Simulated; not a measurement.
**Quadrupolar parameters in La2CO5**

The cell is a computed structure from the Materials Project (it need not be an observed phase), atoms as given.

```
CELL_PARAMETERS angstrom
15.98046 0.00000 0.00000
0.00000 3.53674 2.07316
0.00000 -3.53674 2.07316
ATOMIC_POSITIONS crystal
La 0.40528 0.66532 0.33245
La 0.59472 0.33245 0.66532
La 0.90528 0.33245 0.66532
La 0.09472 0.66532 0.33245
C 0.25000 0.13506 0.06755
C 0.75000 0.06755 0.13506
O 0.32178 0.96374 0.98117
O 0.67822 0.98117 0.96374
O 0.82178 0.98117 0.96374
O 0.17822 0.96374 0.98117
O 0.94313 0.66546 0.33078
O 0.05687 0.33078 0.66546
O 0.44313 0.33078 0.66546
O 0.55687 0.66546 0.33078
O 0.25000 0.49533 0.24946
O 0.75000 0.24946 0.49533
```

Sites (sets of like atoms) are named by element and the number of their first atom in this list.

The numbers come from a DFT calculation (r2SCAN, plane waves and PAW, scalar-relativistic, 500 eV cutoff, Γ-centred 2×7×7 k-points, Fermi–Dirac smearing 0.02 eV).

V_zz is the principal component of the electric field gradient with the largest magnitude, η = (V_xx − V_yy)/V_zz and C_Q = eQV_zz/h. Directions are in the Cartesian axes of the cell vectors above, for the atom listed; none is given where the gradient is under 0.02 or η is above 0.95.

Question: What field gradients does the calculation give at each kind of site?

Answer: 

```tsv
site	first atom	first shell	V_zz (10²¹ V/m²)	η	direction of V_zz (x, y, z)
La	1	8 O at 2.42–2.84 Å	-8.12	0.45	0.98 0.03 0.17
C	5	3 O at 1.29–1.30 Å	2.93	0.11	0.00 0.87 -0.49
O7	7	1 C at 1.30 Å; also 3 La at 2.66–2.84 Å	12.70	0.88	0.91 -0.21 -0.37
O11	11	4 La at 2.42–2.46 Å	-1.15	0.20	1.00 0.03 -0.01
O15	15	1 C at 1.29 Å; also 2 La at 2.55 Å	11.16	0.85	0.00 0.49 0.87
```

At C V_zz stands upright on the plane through its three neighbours (within 1°).

The largest force is 0.7 eV/Å, so the atoms aren't at the calculated equilibrium and relaxing them would move these values. Without spin–orbit coupling (the program notes it for La) the gradients can shift by some per cent, and by up to a factor of two, as the program warns.

The run took 3.5 min of wall time (3.5 min of CPU time) and 1.2 GiB at its peak, on 1 thread of AMD EPYC 7R43 64-Core Processor (Zen 3) (x86_64; 50 cores open to the job, memory cap 2.5 GiB, no GPU), a shared host with a load of 0.5 a core.
